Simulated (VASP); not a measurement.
# Intermetallic compounds: energy along a vibration (SMASS = -2)

PBEsol, energy along a line of displacements, VASP 6.6.1.

| System | Mode | IWAVPR |
|---|---|---|
| TiFe | optical mode at Gamma along x | default |
| TiCo | optical mode at Gamma along [111] | default |
| TiNi | optical mode at Gamma along x | 11 |
| AlCu | optical mode at Gamma along x | 11 |
| AlRh | optical mode at Gamma along x | default |
| MnRh | optical mode at Gamma along x | default |
| CuPd | optical mode at Gamma along [111] | default |

Order these by harmonic frequency, the largest first.

## Answer

| System | Harmonic frequency (THz, negative if unstable) | Force constant (eV/Å²) | Quartic term (eV/Å⁴) |
|---|---|---|---|
| AlRh | 8.63 | 6.51 | 0 |
| AlCu | 6.94 | 3.73 | 0 |
| TiFe | 6.56 | 4.54 | -2 |
| TiCo | 6.38 | 4.40 | 0 |
| CuPd | 6.30 | 6.45 | 0 |
| TiNi | 6.18 | 4.13 | 0 |
| MnRh | 6.13 | 5.51 | 1 |

Limits: for TiFe, TiCo, AlRh, MnRh, CuPd: NELMIN = 4 forces that many electronic steps, so a loose EDIFF looks better here than it is.

## Input for CuPd

INCAR:
```
GGA = PS ; PREC = Accurate
ENCUT = 450 ; EDIFF = 1E-7
ALGO = Normal ; LREAL = F
LASPH = T ; ISMEAR = 1
SIGMA = 0.15 ; ISYM = 0
LWAVE = F ; LCHARG = F
IBRION = 0 ; SMASS = -2
POTIM = 1 ; NSW = 9
NELMIN = 4 ; KPAR = 2
```

KPOINTS:
```
Automatic mesh
0
Gamma
  13 13 13
  0 0 0
```

POSCAR:
```
CuPd
1.0
    2.9880000000      0.0000000000      0.0000000000
    0.0000000000      2.9880000000      0.0000000000
    0.0000000000      0.0000000000      2.9880000000
Pd Cu
1 1
Direct
    0.4971103520      0.4971103520      0.4971103520
    0.0048392713      0.0048392713      0.0048392713

    0.0021585670   0.0021585670   0.0021585670
   -0.0036149357  -0.0036149357  -0.0036149357
```

Commands:
```
cat potpaw_PBE.64/Pd/POTCAR potpaw_PBE.64/Cu/POTCAR > POTCAR
mpirun -np 2 vasp_std > vasp.out
```

Time and hardware: 7 timed runs behind this (inputs of 2 atoms) needed 3.9 to 27 min of wall time each (median 13 min), on 2 MPI ranks of various AMD EPYC and Intel Xeon processors. The hosts were shared, so the times are rough.
